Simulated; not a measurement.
Input and command of a calculation (plane waves; scalar-relativistic PAW potentials unless the input names others):

```yaml
crystal:
  lattice:
    - [-3.1721250046, 3.1721250046, 1.4101869499]
    - [3.1721250046, -3.1721250046, 1.4101869499]
    - [3.1721250046, 3.1721250046, -1.4101869499]
  atoms:
    - { symbol: In, position: [0.25, 0.75, 0.5] }
    - { symbol: Sb, position: [0.0, 0.0, 0.0] }
basis:
  ecutwfc: 420
kpoints:
  mp_grid: { grid: [22, 22, 22] }
hamiltonian:
  xc: lda
  pseudopotentials: { kind: nc }
scf:
  occupations: { method: gaussian, width: 0.15 }
  max_iter: 75
output:
  forces: true
  eigenvalues: true
  stress: true
magnetization:
  spin_polarized: true
  spin_orbit: true
```

```bash
dft run input.yaml --threads 1 --pin off --max-ram 2560MiB --backend cpu --events-out ev --progress --plain --runs-dir out
```

**Question.** What will the program do with this input?

**Answer.** The program refuses it, because of spin-orbit coupling on scalar files and without noncollinear: true (magnetization: not typed → {"spin_polarized": true, "spin_orbit": true}; hamiltonian.pseudopotentials: not typed → {"kind": "nc"}). Without those keys it is accepted.

Abridged log:
```
Error: 2 input errors — fix all and re-run
  1. inconsistent input (magnetization.spin_orbit, magnetization.noncollinear): true requires noncollinear: true — spin–orbit coupling acts on 2-spinor wavefunctions; set both flags
  2. inconsistent input (magnetization.spin_orbit, hamiltonian.pseudopotentials.kind): true requires a fully-relativistic hamiltonian.pseudopotentials.kind (nc_fr or paw_fr), or kind: all_electron without datasets and paw, which then solves Dirac's equation on LAPW. paw_fr resolves this project's PAW files (source: dft) by j as it reads them
```